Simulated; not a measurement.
Property card for CoGe

Theory: DFT PBE, scalar-relativistic, plane waves, PAW.

Settings: cutoff 420 eV, Γ-centred mesh 8×8×8 on the computed 8-atom cell, Gaussian smearing of 0.10 eV; no spin polarisation.

The structure is relaxed at this level of theory with its symmetry kept, and needn't be the ground state of this composition.

```yaml
crystal:
  lattice:
    - [4.63477, 0.00000, 0.00000]
    - [0.00000, 4.63477, 0.00000]
    - [0.00000, 0.00000, 4.63477]
  atoms:
    - { symbol: Co, position: [0.63608, 0.63608, 0.63608] }
    - { symbol: Co, position: [0.86392, 0.36392, 0.13608] }
    - { symbol: Co, position: [0.13608, 0.86392, 0.36392] }
    - { symbol: Co, position: [0.36392, 0.13608, 0.86392] }
    - { symbol: Ge, position: [0.33948, 0.33948, 0.33948] }
    - { symbol: Ge, position: [0.16052, 0.66052, 0.83948] }
    - { symbol: Ge, position: [0.83948, 0.16052, 0.66052] }
    - { symbol: Ge, position: [0.66052, 0.83948, 0.16052] }
```

```json
{"Space group": "P2_13 (No. 198)", "Volume per atom": "12.45 Å³", "Formation energy from the elements' standard states (uncorrected)": "-0.194 eV/atom", "Kohn–Sham band gap": "none (metal)", "Density of states at the Fermi level": "0.6 states/eV per cell", "Orbital (Löwdin) character within 0.5 eV of the Fermi level": "Co 3d 87 %, Ge 4p 9 %", "Bader charge by site (e)": "Co (4 in the cell) -0.11, Ge (4 in the cell) 0.11"}
```

A magnetic start lost its moments in a first run, so spin was left out; other magnetic orders weren't tried.

It was relaxed from a Materials Project cell. Löwdin shares on free-atom orbitals overweight diffuse shells.

Wall-clock times with 8 atoms in the input, where recorded: PBE cell relaxation, 3.8 min; PBE single point (2 runs), 69 s to 8.3 min each. They ran on one thread of Intel Xeon at 2.5 GHz (Skylake/Cascade Lake). Launch command: `dft run input.yaml --threads 1 --pin off --max-ram 2560MiB --backend cpu --events-out ev --progress --plain --runs-dir out`. The times give a sense of scale, and aren't a controlled comparison. The hosts were shared with other jobs. The program was a development build.
